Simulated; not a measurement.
**Response of FeSi2 to small distortions**

```yaml
crystal:
  lattice:
    - [2.68400, 0.00000, 0.00000]
    - [0.00000, 2.68400, 0.00000]
    - [0.00000, 0.00000, 5.12800]
  atoms:
    - { symbol: Fe, position: [0.00000, 0.00000, 0.00000] }
    - { symbol: Si, position: [0.50000, 0.50000, 0.27000] }
    - { symbol: Si, position: [0.50000, 0.50000, 0.73000] }
```

Atoms are numbered in the order listed.

The cell is COD entry 9016134, as deposited and not checked against the literature; nothing was relaxed. It differs from other determinations.

Theory: DFT, PBE, all-electron PAW with datasets made for the crystal, scalar-relativistic.

Numerical set-up: a Γ-centred 14×14×7 k mesh, Fermi–Dirac smearing of 0.08 eV, cutoff 320 eV (chosen by the program for this cell), spin-polarised from start moments Fe1 3 μB (the moments died away, and the run ended non-magnetic).

The unchanged cell is at 3.68 GPa.

In a metal, stresses and small energies carry noise from the k mesh.

x, y and z are the Cartesian axes of the cell as listed; fractional coordinates follow a strain, and an engineering shear is twice the off-diagonal strain component.

(1) With this change (equal xy, yz and zx engineering shear strains of -3 %), what becomes of the energy and stress and forces?

(2) With this change (equal xy, yz and zx engineering shear strains of -1 %), what becomes of the energy and stress and forces?

(3) With this change (equal xy, yz and zx engineering shear strains of +2 %), what becomes of the energy and stress and forces?

(4) With this change (equal xy, yz and zx engineering shear strains of -2 %), what becomes of the energy and stress and forces?

(5) With this change (equal xy, yz and zx engineering shear strains of +1 %), what becomes of the energy and stress and forces?

(6) With this change (equal xy, yz and zx engineering shear strains of +3 %), what becomes of the energy and stress and forces?

Results:

(1) Energy change +17 meV/atom; stress change (xx, yy, zz, yz, xz, xy) 0.51, 0.51, 0.69, 5.42, 5.42, 4.31 GPa, compression positive; change of the force on Si2 (0.204, 0.204, 0.056) eV/Å.

(2) Energy change +2 meV/atom; stress change (xx, yy, zz, yz, xz, xy) 0.05, 0.05, 0.08, 1.70, 1.70, 1.34 GPa, compression positive; change of the force on Si2 (0.059, 0.059, 0.006) eV/Å.

(3) Energy change +7 meV/atom; stress change (xx, yy, zz, yz, xz, xy) 0.21, 0.21, 0.30, -3.09, -3.09, -2.36 GPa, compression positive; change of the force on Si2 (-0.094, -0.094, 0.024) eV/Å.

(4) Energy change +7 meV/atom; stress change (xx, yy, zz, yz, xz, xy) 0.22, 0.22, 0.30, 3.51, 3.51, 2.78 GPa, compression positive; change of the force on Si2 (0.127, 0.127, 0.025) eV/Å.

(5) Energy change +2 meV/atom; stress change (xx, yy, zz, yz, xz, xy) 0.05, 0.05, 0.07, -1.60, -1.60, -1.23 GPa, compression positive; change of the force on Si2 (-0.051, -0.051, 0.006) eV/Å.

(6) Energy change +15 meV/atom; stress change (xx, yy, zz, yz, xz, xy) 0.47, 0.47, 0.67, -4.46, -4.46, -3.36 GPa, compression positive; change of the force on Si2 (-0.131, -0.131, 0.052) eV/Å.

Timing: 7 timed runs behind this (inputs of 3 atoms) took 34 s to 2.1 min of wall time each (median 1.8 min), on one thread of various Arm Neoverse and Intel Xeon processors. Launch command: `dft run input.yaml --threads 1 --pin off --max-ram 6144MiB --backend cpu --events-out ev --progress --plain --runs-dir out`. The hosts were shared, so the times are rough. The program was a development build.
